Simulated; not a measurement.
**AlPt: computed properties**

Computed with DFT PBE, scalar-relativistic, plane waves, PAW.

Settings: cutoff 420 eV, Γ-centred mesh 14×14×14 on the computed 2-atom cell, Gaussian smearing of 0.10 eV; no spin polarisation.

The structure is relaxed at this level of theory with its symmetry kept. Whether it is the stable form of this composition wasn't checked.

```
Al Pt
1.0
     3.09030    0.00000    0.00000
     0.00000    3.09030    0.00000
     0.00000    0.00000    3.09030
Al Pt
1 1
Direct
  0.00000 0.00000 0.00000
  0.50000 0.50000 0.50000
```

(1) Formation energy from the elements' standard states (uncorrected)?

(2) Density of states at the Fermi level?

(3) Löwdin character within 0.5 eV of the Fermi level?

(4) Bader charges (e)?

Spin-orbit coupling is left out, which matters for the bands of heavy elements.

## Answers

(1) -0.917 eV/atom.

(2) 0.68 states/eV per cell.

(3) Pt 5d 43 %, Al 3p 35 %, Al 3s 10 %, unprojected 5 %.

(4) Al (1 in the cell) 2.03, Pt (1 in the cell) -2.03.

Cost: 1 run of about 0.31 core-minutes, on Intel Xeon (Ice Lake) (shared hosts).